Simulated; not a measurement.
Runs of the program on TiSi. The structure is orthorhombic, space group Amm2 (No. 38). Conventional cell: a = 3.799 Å, b = 3.613 Å, c = 4.279 Å, α = 90.00°, β = 90.00°, γ = 90.00°. Around Ti (site symmetry mm2) lie 8 Si at 2.62 to 2.90 Å and 4 Ti at 2.80 Å. Si (site symmetry mm2) is surrounded by 8 Ti at 2.62 to 2.90 Å and 4 Si at 2.80 Å. The cell comes from a database or a generator and needn't be the stable form of this composition.

```tsv
task	level	potentials or basis	U	k mesh	cutoff (eV)	smearing	share of exact exchange	screening of exact exchange	basis error allowed	mesh quality	gap on the mesh (eV)	pressure (GPa)	largest force (eV/Å)
band structure	PBEsol	all-electron PAW datasets made for the crystal	-	7 × 10 × 10	260	fermi-dirac 0.05 eV	-	-	-	not flagged	-	-4.5	0.04
single point	HSE(alpha, omega)	all-electron PAW datasets made for the crystal	-	4 × 5 × 5	270	fermi-dirac 0.05 eV	0.25	0.6 1/A	-	coarse	none	-	0.04
single point	HSE(alpha, omega)	all-electron PAW datasets made for the crystal	-	4 × 5 × 5	270	fermi-dirac 0.05 eV	0.25	0.3 1/A	-	coarse	none	-	0.02
density of states	PBEsol+U	all-electron LAPW, scalar-relativistic	Ti d U = 8 eV	7 × 10 × 10	237	fermi-dirac 0.05 eV	-	-	0.001 eV/atom	not flagged	none	18.0	(b)
single point	HSE(alpha, omega)	all-electron PAW datasets made for the crystal	-	4 × 5 × 5	270	fermi-dirac 0.05 eV	0.25	0.1 1/A	-	coarse	none	-	0.04
density of states	PBEsol+U	all-electron LAPW, scalar-relativistic	Ti d U = 4 eV	7 × 10 × 10	237	fermi-dirac 0.05 eV	-	-	0.001 eV/atom	not flagged	none	2.3	0.06
phonons	PBEsol	all-electron LAPW, scalar-relativistic	-	7 × 10 × 10	251	fermi-dirac 0.05 eV	-	-	0.001 eV/atom	not flagged	none	-	0.04
band structure	PBEsol	all-electron LAPW, non-relativistic	-	7 × 10 × 10	238	fermi-dirac 0.05 eV	-	-	0.001 eV/atom	not flagged	-	-4.3	0.04
single point	HSE(alpha, omega)	all-electron PAW datasets made for the crystal	-	4 × 5 × 5	270	fermi-dirac 0.05 eV	0.25	0.15 1/A	-	coarse	none	-	(c)
density of states	PBEsol+U	all-electron LAPW, scalar-relativistic	Ti d U = 2 eV	7 × 10 × 10	237	fermi-dirac 0.05 eV	-	-	0.001 eV/atom	not flagged	none	-1.8	(a)
single point	PBEsol	all-electron LAPW, scalar-relativistic	-	4 × 6 × 6	237	fermi-dirac 0.03 eV	-	-	0.001 eV/atom	coarse	none	-4.6	0.04
```

Alike in all rows: no spin polarisation; cell as given.

**Question.** Estimate the missing entries.

**Answer.** (a) 0.05; (b) 0.12; (c) 0.03.

Caveats: some runs use coarse meshes; the k mesh is thin for a metal, which can move the energy by tens of meV per atom (some runs); U is the effective U less J, on atomic orbitals that reach past the spheres (some runs); U without spin polarisation on a metal has little footing (some runs); the U is typed as a test and isn't derived for this compound (some runs); a metal's response needs a denser mesh (some runs).

A k mesh can miss the band edges.

A gap of «none» marks a metal or a gap under the smearing width.

Not every run made on this cell is shown here.

Cost: 11 timed runs behind this needed 4.2 s to 8.2 min of wall time each (median 79 s), on one thread of Intel Xeon 6975P-C (Granite Rapids) or Intel Xeon at 2.5 GHz (Skylake/Cascade Lake). Among them: PBEsol single point (2 atoms), 4.2 s; PBEsol band structure (2 runs, 2 atoms), 34 to 48 s each; PBEsol phonon run, 1.7 min; HSE(alpha single point (4 runs, 2 atoms), 6.9 to 8.2 min each. Launch command: `dft run input.yaml --threads 1 --pin off --max-ram 3072MiB --backend cpu --events-out ev --progress --plain --runs-dir out`. Each time covers all that its run computed. The hosts were shared with other jobs. The program was a development build.
